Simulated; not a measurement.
A plane-wave DFT run (scalar-relativistic PAW potentials unless the input names others): input and command.

```yaml
crystal:
  lattice:
    - [4.3484800861, 0.0, 0.0]
    - [-2.174240043, 3.7658942224, 0.0]
    - [0.0, 0.0, 7.1841598813]
  atoms:
    - { symbol: Bi, position: [0.0, 0.0, 0.0052473509] }
    - { symbol: Te, position: [0.3333333333, 0.6666666667, 0.2473990187] }
    - { symbol: Br, position: [0.6666666667, 0.3333333333, 0.7473536304] }
basis:
  ecutwfc: "120 eV"
kpoints:
  mp_grid: { grid: [6, 6, 4] }
hamiltonian:
  xc: pbe
scf:
  occupations: { method: gaussian, width: 0.05 }
  max_iter: 80
output:
  forces: true
  eigenvalues: true
  stress: true
```

```bash
dft run input.yaml --threads 1 --pin off --max-ram 2560MiB --backend cpu --events-out ev --progress --plain --runs-dir out
```

Abridged log:
```
Basis set: ecut = 120 eV, 337 PW (Γ), exchange–correlation on 32×32×54 points (8 copies of the dense FFT grid, shifted against one another)
Bands: 23, of which v1, the nominal top of the filled ones, is band 19 counted from 1 (18 counted from 0)
Symmetry: 6 space group operations
k-points: 24 of 144 (time reversal used)
SCF iter   1: F=—  HF=-21877.647300 eV  |F-HF|=—  |Δ(HF+E_count)|=         —  Δρ=3.99e-1  dr2=1.28e2  ethr=1.77e-3  ⟨swp⟩=6.3  Hψ=2461  notcnv=0
SCF iter   2: F=—  HF=-21814.661834 eV  |F-HF|=—  |Δ(HF+E_count)|=    6.30e1  Δρ=1.87e-1  dr2=2.48e1  ethr=1.77e-3  ⟨swp⟩=4.1  Hψ=1930  notcnv=0
SCF iter   3: F=—  HF=-21800.709821 eV  |F-HF|=—  |Δ(HF+E_count)|=    1.40e1  Δρ=1.88e-2  dr2=5.89e-1  ethr=1.77e-3  ⟨swp⟩=4.1  Hψ=1774  notcnv=0
SCF iter   4: F=—  HF=-21800.579017 eV  |F-HF|=—  |Δ(HF+E_count)|=   1.31e-1  Δρ=1.26e-2  dr2=6.28e-1  ethr=1.55e-3  ⟨swp⟩=2.4  Hψ=1055  notcnv=0
SCF iter   5: F=—  HF=-21800.463481 eV  |F-HF|=—  |Δ(HF+E_count)|=   1.16e-1  Δρ=1.97e-3  dr2=7.02e-3  ethr=1.55e-3  ⟨swp⟩=2.2  Hψ=662  notcnv=0
SCF iter   6: F=—  HF=-21800.464444 eV  |F-HF|=—  |Δ(HF+E_count)|=   9.63e-4  Δρ=8.26e-4  dr2=2.54e-3  ethr=1.85e-5  ⟨swp⟩=2.0  Hψ=900  notcnv=0
SCF iter   7: F=—  HF=-21800.463800 eV  |F-HF|=—  |Δ(HF+E_count)|=   6.44e-4  Δρ=1.76e-4  dr2=1.29e-4  ethr=6.68e-6  ⟨swp⟩=2.5  Hψ=735  notcnv=0
SCF iter   8: F=—  HF=-21800.463820 eV  |F-HF|=—  |Δ(HF+E_count)|=   2.03e-5  Δρ=5.58e-5  dr2=7.89e-6  ethr=3.39e-7  ⟨swp⟩=2.0  Hψ=658  notcnv=0
SCF iter   9: F=—  HF=-21800.467692 eV  |F-HF|=—  |Δ(HF+E_count)|=   3.87e-3  Δρ=4.61e-5  dr2=3.00e-6  ethr=2.08e-8  ⟨swp⟩=2.0  Hψ=1008  notcnv=0
SCF iter  10: F=—  HF=-21800.467692 eV  |F-HF|=—  |Δ(HF+E_count)|=   2.08e-7  Δρ=1.39e-5  dr2=3.62e-7  ethr=7.90e-9  ⟨swp⟩=1.2  Hψ=558  notcnv=0
SCF iter  11: F=-21800.467692 eV  HF=-21800.467692 eV  |F-HF|=1.24e-9  |Δ(HF+E_count)|=   4.72e-8  Δρ=2.45e-6  dr2=5.42e-9  ethr=2.63e-10  ⟨swp⟩=5.7  Hψ=2194  notcnv=0
SCF 1 converged in 11 iterations: F = -21800.467692 eV  dr2 = 5.42e-9
SCF converged after 11 iterations
Free energy (F): -21800.467692 eV
Harris-Foulkes:  -21800.467692 eV  (|F-HF|=1.24e-9)
Internal energy: -21800.467692 eV  (E = F + TS)
E sigma→0 (E₀):  -21800.467692 eV
Fermi energy:    4.217181 eV
--- Forces (eV/Å), atoms counted from 1 ---
  atom   1  Bi     0.00000000     0.00000000    -0.12963269
  atom   2  Te     0.00000000     0.00000000    -2.23106749
  atom   3  Br     0.00000000     0.00000000     2.36111233
--- Stress (GPa, compression-positive) ---
      -25.233542       0.000000       0.000000
        0.000000     -25.233542       0.000000
        0.000000       0.000000     -28.216854
  P = ⅓ Tr σ = -26.2280 GPa (-262.280 kbar)
```

Q: What is wrong with this input?

A: The fault is a cutoff far too low (basis.ecutwfc: 420 → "120 eV", the first being the value of the sound run). Setting it back cures it. The log, from which this was withheld above, says: «Warning: basis.ecutwfc = 120 eV is below the records' recommended 420 eV, and the density's cutoff is lower with it unless basis.ecutrho_ratio is high enough to keep the records' density cutoff: compare with a run at a higher cutoff» The run converged all the same, with an energy at zero smearing 120.2 eV/atom above the reference's, pressure -26.23 GPa, largest force 2.361 eV/Å, gap on the mesh 1.51 eV, so convergence alone doesn't show that an input is right. A reference run from the same start on usual settings converged with pressure 0.01 GPa, largest force 0.001 eV/Å, gap on the mesh 1.42 eV.

Time: 3.9 s on 1 thread of Intel(R) Xeon(R) Processor @ 2.50GHz (Skylake/Cascade Lake), with other jobs on the host, peak memory 0.31 GiB.